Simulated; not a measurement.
# Sn (I4/mmm): a series of runs

One crystal, Sn, is run at these levels: LDA; tasks: single point, equation of state.

All numbers are computed with an electronic-structure code; they aren't measurements. Logs are shortened: lines on timing, memory, paths and dates and some standing lists are left out, and cuts for length are marked.

**1. Starting point**

Symmetry: I4/mmm, No. 139, tetragonal system. Conventional cell: a = 4.058 Å, b = 4.058 Å, c = 3.322 Å, α = 90.00°, β = 90.00°, γ = 90.00°. Sn (site symmetry 4/mmm) has 10 Sn at 3.32 Å as nearest neighbours.

This isn't the form of Sn at room conditions, which is tetragonal (white tin).

**2. Single point, LDA, 25.71 Å³/atom (volume scaled by 0.94)**

The input, input.yaml:

```yaml
crystal:
  lattice:
    - [-1.987765759, 1.987765759, 1.6268574157]
    - [1.987765759, -1.987765759, 1.6268574157]
    - [1.987765759, 1.987765759, -1.6268574157]
  atoms:
    - { symbol: Sn, position: [0.0, 0.0, 0.0] }
kpoints:
  mp_grid: { grid: [10, 10, 10] }
scf:
  occupations: { method: fermi_dirac, width: 0.05 }
hamiltonian:
  xc: lda
  pseudopotentials: { kind: all_electron, lapw: { basis_error: 0.001 } }
output:
  forces: true
  stress: true
  eigenvalues: true
```

Potentials or basis: all-electron LAPW, scalar-relativistic.

Launch:

```sh
> dft run input.yaml --threads 1 --pin off --max-ram 3072MiB --backend cpu --events-out ev --progress --plain --runs-dir out
```

Log:

```text
Warning: RAYON_NUM_THREADS=1 ignored (pool sized by the plan → 1); use --threads N
LAPW: plane waves up to 6.799 Å⁻¹, error target 1.0e-3 eV per atom; small_component_spin mean_spin; Sn in spheres of 1.624 Å, 22 of its electrons in bands, Dirac shells [] (how accurate: hamiltonian.pseudopotentials.lapw.basis_error, Limitations)
Engine: dft, x86_64-unknown-linux-gnu
Pseudopotentials: kind: all_electron
Pseudopotential: Sn, LAPW, valence charge 22, lapw/all_electron/scalar/gaussian/Sn, Koelling and Harmon's equation, gaussian nucleus
Functional definition: SPW92
  exchange = slater_x
  correlation = pw_c
Crystal: 1 atoms, lattice volume = 25.712 Å³
Basis set: ecut = 176.11215164932074 eV, 159 PW (Γ), exchange–correlation at level 2
Bands: 15, of which v1, the nominal top of the filled ones, is band 11 counted from 1 (10 counted from 0)
Symmetry: 16 space group operations
Space group: I4/mmm (ITA 139), of the structure as read, at distance tolerance 3.0e-5 Å
k-points: 102 of 1000
Non-local potential: Sn, projectors of the file, none
Initial density: superposition of atomic densities (chi_scale 0.1, normalization cell)
Initial wavefunctions: plane waves of lowest kinetic energy (no species holds an atomic orbital)
Functional: x = slater, c = lda
iter 1 solved again at ethr=1.78e-5 eV; its pass at ethr=1.00e-1 eV (dr2=3.92e-3 eV) is discarded
SCF iter   1: F=—  HF=-167944.900537 eV  |F-HF|=—  |Δ(HF+E_count)|=         —  Δρ=4.96e-3  dr2=3.97e-3  ethr=1.78e-5  ⟨swp⟩=3.8  Hψ=11263  notcnv=0
preconditioner: auto → Kerker (q_TF=auto, 2.658 Å⁻¹)  [metal: Δε(μ)=0.051 eV  Ē_g=23.130 eV  σ=0.050 eV  W_gap=0.25  n_scr=12 (ndim 8)  ℏωp=27.4 eV  f_vac=0.000  D(μ)=0.47/eV (n_scr^D=0)]
SCF iter   2: F=—  HF=-167944.884077 eV  |F-HF|=—  |Δ(HF+E_count)|=   1.65e-2  Δρ=2.98e-3  dr2=1.79e-3  ethr=1.78e-5  ⟨swp⟩=2.0  Hψ=4397  notcnv=0  defer=1
SCF iter   3: F=—  HF=-167944.882705 eV  |F-HF|=—  |Δ(HF+E_count)|=   1.37e-3  Δρ=1.77e-3  dr2=7.33e-4  ethr=8.15e-6  ⟨swp⟩=2.0  Hψ=4393  notcnv=0
SCF iter   4: F=—  HF=-167944.882611 eV  |F-HF|=—  |Δ(HF+E_count)|=   9.38e-5  Δρ=8.11e-4  dr2=1.85e-4  ethr=3.33e-6  ⟨swp⟩=2.0  Hψ=4392  notcnv=0
iter 5 solved again at ethr=1.67e-8 eV; its pass at ethr=8.41e-7 eV (dr2=3.68e-6 eV) is discarded
SCF iter   5: F=—  HF=-167944.882613 eV  |F-HF|=—  |Δ(HF+E_count)|=   2.06e-6  Δρ=1.10e-4  dr2=3.67e-6  ethr=1.67e-8  ⟨swp⟩=2.0  Hψ=7458  notcnv=0
SCF iter   6: F=—  HF=-167944.882613 eV  |F-HF|=—  |Δ(HF+E_count)|=   5.91e-7  Δρ=3.16e-5  dr2=1.87e-7  ethr=1.67e-8  ⟨swp⟩=2.0  Hψ=4392  notcnv=0
SCF iter   7: F=-167944.882613 eV  HF=-167944.882613 eV  |F-HF|=9.60e-10  |Δ(HF+E_count)|=   4.28e-8  Δρ=5.45e-6  dr2=7.38e-9  ethr=8.49e-10  ⟨swp⟩=2.0  Hψ=4392  notcnv=0
SCF 1 converged in 7 iterations: F = -167944.882613 eV  dr2 = 7.38e-9
SCF converged after 7 iterations
Free energy (F): -167944.882613 eV
Harris-Foulkes:  -167944.882613 eV  (|F-HF|=9.60e-10)
Internal energy: -167944.878542 eV  (E = F + TS)
E sigma→0 (E₀):  -167944.880577 eV
Entropy (-TS):   -0.004071 eV (-4.071 meV/atom)
Fermi energy:    14.396819 eV
--- Per-component energies (eV) ---
  E_band       = -681.981906
  E_kinetic    = 176584.617473
  E_xc         = -4351.502419
  E_electrostatic = -340177.993596  (all electrons and nuclei)
  E_smearing   = -0.004071  (= −TS)
  E_closure    = 0.000000  (closes the sum)
  E_atoms      = -167940.446540  (free atoms, spherical and without spin; not in F)
  Σ components = -167944.882613   (vs F -167944.882613, Δ=0.00e0)
  Basis errors (estimates in eV, not in F): energy 2.3e-4 per atom: plane waves 2.2e-4 (1.2e-4 summed), levels above the bands 4.3e-91, relativity 1.0e-9, radial functions 4.2e-6, core shells 3.1e-10; eigenvalues (radial functions only) 2.0e-5; not estimated: angular momenta, meshes, grids; target (lapw.basis_error) 1.0e-3; muffin-tin radii Sn 1.624 Å
--- Forces (eV/Å), atoms counted from 1 ---
  atom   1  Sn    -0.00000000    -0.00000000     0.00000000
  max |Σ_I F_I| component: 3.94e-31 eV/Å
--- Stress (GPa, compression-positive) ---
       -0.668985      -0.000000      -0.000000
       -0.000000      -0.668985       0.000000
       -0.000000       0.000000       0.941957
  P = ⅓ Tr σ = -0.1320 GPa (-1.320 kbar)
--- Band table (eV; the first three rows and the last of 102) ---
  k-point 0: bands = ["-114.5423", "-70.4654", "-70.4554", "-70.4554", "-7.0472", "-6.9538", "-6.9538", "-6.9518", "-6.8090", "2.9017", "21.5125", "21.5125", "24.3071", "25.1167", "26.3190"]
  k-point 1: bands = ["-114.5422", "-70.4655", "-70.4558", "-70.4553", "-7.0351", "-6.9570", "-6.9566", "-6.9356", "-6.8142", "3.0992", "19.3911", "21.6624", "23.6712", "25.7467", "26.5720"]
  k-point 2: bands = ["-114.5422", "-70.4658", "-70.4569", "-70.4553", "-7.0059", "-6.9688", "-6.9642", "-6.8877", "-6.8278", "3.6922", "16.2626", "22.0447", "22.4838", "25.8619", "25.9400"]
  k-point 101: bands = ["-114.5418", "-70.4678", "-70.4593", "-70.4593", "-7.0932", "-7.0127", "-6.7779", "-6.7779", "-6.7399", "11.1256", "12.7330", "12.7330", "17.0189", "17.5566", "20.8029"]
```

Wall time 16 s (1 thread of AMD EPYC, shared host); peak memory 0.31 GiB.

What came out:

```
Free energy            : -167944.8826 eV
Pressure               : -0.1 GPa
Band gap on the k mesh : none (metal or under the smearing width)
```

**3. Single point, LDA, 26.26 Å³/atom (volume scaled by 0.96)**

input.yaml, as its differences from that of step 2:

```diff
@@ -2,5 +2,5 @@
   lattice:
-    - [-1.987765759, 1.987765759, 1.6268574157]
-    - [1.987765759, -1.987765759, 1.6268574157]
-    - [1.987765759, 1.987765759, -1.6268574157]
+    - [-2.0017645706, 2.0017645706, 1.6383145356]
+    - [2.0017645706, -2.0017645706, 1.6383145356]
+    - [2.0017645706, 2.0017645706, -1.6383145356]
   atoms:
```

Potentials or basis: all-electron LAPW, scalar-relativistic.

Launch:

```sh
> dft run input.yaml --threads 1 --pin off --max-ram 3072MiB --backend cpu --events-out ev --progress --plain --runs-dir out
```

Run time: 18 s. Hardware: 1 thread of AMD EPYC, shared host; peak memory 0.31 GiB.

The run converged. Its results:

```
Free energy            : -167944.8801 eV
Pressure               : -1.3 GPa
Band gap on the k mesh : none (metal or under the smearing width)
```

**4. Single point, LDA, 26.81 Å³/atom (volume scaled by 0.98)**

input.yaml, as its differences from that of step 3:

```diff
@@ -2,5 +2,5 @@
   lattice:
-    - [-2.0017645706, 2.0017645706, 1.6383145356]
-    - [2.0017645706, -2.0017645706, 1.6383145356]
-    - [2.0017645706, 2.0017645706, -1.6383145356]
+    - [-2.0155702798, 2.0155702798, 1.6496136136]
+    - [2.0155702798, -2.0155702798, 1.6496136136]
+    - [2.0155702798, 2.0155702798, -1.6496136136]
   atoms:
```

Launch:

```sh
> dft run input.yaml --threads 1 --pin off --max-ram 3072MiB --backend cpu --events-out ev --progress --plain --runs-dir out
```

Run time: 13 s. Hardware: 1 thread of AMD EPYC, shared host; peak memory 0.3 GiB.

Results (log left out):

- Free energy: -167944.8740 eV
- Pressure: -2.3 GPa
- Band gap on the k mesh: none (metal or under the smearing width)

**5. Single point, LDA, 27.35 Å³/atom**

input.yaml, as its differences from that of step 4:

```diff
@@ -2,5 +2,5 @@
   lattice:
-    - [-2.0155702798, 2.0155702798, 1.6496136136]
-    - [2.0155702798, -2.0155702798, 1.6496136136]
-    - [2.0155702798, 2.0155702798, -1.6496136136]
+    - [-2.029189411, 2.029189411, 1.6607599896]
+    - [2.029189411, -2.029189411, 1.6607599896]
+    - [2.029189411, 2.029189411, -1.6607599896]
   atoms:
```

Launch:

```sh
> dft run input.yaml --threads 1 --pin off --max-ram 3072MiB --backend cpu --events-out ev --progress --plain --runs-dir out
```

It took 15 s on 1 thread of AMD EPYC, shared host; peak memory 0.3 GiB.

The run converged. Its results:

```yaml
Free_energy: -167944.8646 eV
Pressure: -3.2 GPa
Band_gap_on_the_k_mesh: none (metal or under the smearing width)
```

**6. Single point, LDA, 27.90 Å³/atom (volume scaled by 1.02)**

input.yaml, as its differences from that of step 5:

```diff
@@ -2,5 +2,5 @@
   lattice:
-    - [-2.029189411, 2.029189411, 1.6607599896]
-    - [2.029189411, -2.029189411, 1.6607599896]
-    - [2.029189411, 2.029189411, -1.6607599896]
+    - [-2.0426281431, 2.0426281431, 1.6717587207]
+    - [2.0426281431, -2.0426281431, 1.6717587207]
+    - [2.0426281431, 2.0426281431, -1.6717587207]
   atoms:
```

Potentials or basis: all-electron LAPW, scalar-relativistic.

Launch:

```sh
> dft run input.yaml --threads 1 --pin off --max-ram 3072MiB --backend cpu --events-out ev --progress --plain --runs-dir out
```

Wall time 16 s (1 thread of AMD EPYC, shared host); peak memory 0.3 GiB.

The run converged. Its results:

```yaml
Free_energy: -167944.8523 eV
Pressure: -4.0 GPa
Band_gap_on_the_k_mesh: none (metal or under the smearing width)
```

**7. Single point, LDA, 28.45 Å³/atom (volume scaled by 1.04)**

input.yaml, as its differences from that of step 6:

```diff
@@ -2,5 +2,5 @@
   lattice:
-    - [-2.0426281431, 2.0426281431, 1.6717587207]
-    - [2.0426281431, -2.0426281431, 1.6717587207]
-    - [2.0426281431, 2.0426281431, -1.6717587207]
+    - [-2.0558923339, 2.0558923339, 1.682614601]
+    - [2.0558923339, -2.0558923339, 1.682614601]
+    - [2.0558923339, 2.0558923339, -1.682614601]
   atoms:
```

Launch:

```sh
> dft run input.yaml --threads 1 --pin off --max-ram 3072MiB --backend cpu --events-out ev --progress --plain --runs-dir out
```

Wall time 21 s (1 thread of AMD EPYC, shared host); peak memory 0.31 GiB.

The run converged. Its results:

```yaml
Free_energy: -167944.8375 eV
Pressure: -4.7 GPa
Band_gap_on_the_k_mesh: none (metal or under the smearing width)
```

**8. Single point, LDA, 28.99 Å³/atom (volume scaled by 1.06)**

input.yaml, as its differences from that of step 7:

```diff
@@ -2,5 +2,5 @@
   lattice:
-    - [-2.0558923339, 2.0558923339, 1.682614601]
-    - [2.0558923339, -2.0558923339, 1.682614601]
-    - [2.0558923339, 2.0558923339, -1.682614601]
+    - [-2.0689875426, 2.0689875426, 1.6933321804]
+    - [2.0689875426, -2.0689875426, 1.6933321804]
+    - [2.0689875426, 2.0689875426, -1.6933321804]
   atoms:
```

Launch:

```sh
> dft run input.yaml --threads 1 --pin off --max-ram 3072MiB --backend cpu --events-out ev --progress --plain --runs-dir out
```

It took 18 s on 1 thread of AMD EPYC, shared host; peak memory 0.3 GiB.

It converged, with:

* Free energy: -167944.8205 eV
* Pressure: -5.3 GPa
* Band gap on the k mesh: none (metal or under the smearing width)

**9. Equation of state, LDA**

Potentials or basis: all-electron LAPW, scalar-relativistic.

This step only gathers the single runs of the series.

What came out:

```yaml
Equilibrium_volume: "25.65 Å³/atom (rough: see the caveat)"
Bulk_modulus_at_fixed_shape_and_positions: 58 GPa (rough)
```

Energy against volume, from the lowest point:
| volume (Å³/atom) | energy (meV/atom) |
| --- | --- |
| 25.712 | 0.00 |
| 26.259 | 2.47 |
| 26.806 | 8.63 |
| 27.353 | 18.03 |
| 27.901 | 30.30 |
| 28.448 | 45.08 |
| 28.995 | 62.08 |

Caveat: the minimum lies near or beyond the end of the volumes run; the cell was scaled at fixed shape and fractional positions, which overstates the stiffness of a crystal with free parameters, most of all of layers and chains.
